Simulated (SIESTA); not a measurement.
BeSe:

```
Se Be
1.0
     0.00000    2.53500    2.53500
     2.53500    0.00000    2.53500
     2.53500    2.53500    0.00000
Se Be
1 1
Direct
  0.75000 0.75000 0.75000
  0.00000 0.00000 0.00000
```

Base run:

```yaml
Program: SIESTA 5.4.2
Functional: BLYP
Potentials_or_basis: PseudoDojo 0.4 standard (PBE files)
Basis: DZP (energy shift 0.003 Ry; two zetas on semicore shells)
Grid_cutoff: 800 Ry
Energy_shift: 0.003 Ry
k_mesh: 9 × 9 × 9
Occupations: fermi-dirac, width 0.05 eV
Spin: no spin polarisation
```

Its results: band gap on the k mesh 3.21 eV, indirect (least direct gap 5.34 eV); pressure 7.2 GPa.

**Question.** After a change of settings the same cell gave: band gap on the k mesh 2.89 eV, indirect (least direct gap 5.11 eV); pressure 4.4 GPa. Which change was it?
A. functional from BLYP to revPBE
B. functional from BLYP to PW91
C. functional from BLYP to WC; potentials or basis from PseudoDojo 0.4 standard (PBE files) to PseudoDojo 0.4 standard (PBEsol files)
D. functional from BLYP to PBEsol; potentials or basis from PseudoDojo 0.4 standard (PBE files) to PseudoDojo 0.4 standard (PBEsol files)

**Answer.** B.

PW91 binds more tightly than BLYP, so the same cell stands under less pressure.

Caveats: short orbitals over semicore shells can move pressures by several GPa; the potentials were made for another functional, which shifts forces and pressure; the basis of atomic orbitals isn't converged, which shifts pressures, moduli and gaps.

Runs at the PBE level aren't shown here.

Cost: 8 timed runs behind this (inputs of 2 atoms) took 24 to 28 s of wall time each (median 27 s), on one thread of Arm Neoverse V2. For example: BLYP band structure, 24 s; WC band structure, 27 s; PBEsol band structure, 27 s; revPBE band structure, 27 s; PW91 band structure, 28 s. The times give a sense of scale, and aren't a controlled comparison. The hosts were shared, so the times are rough.
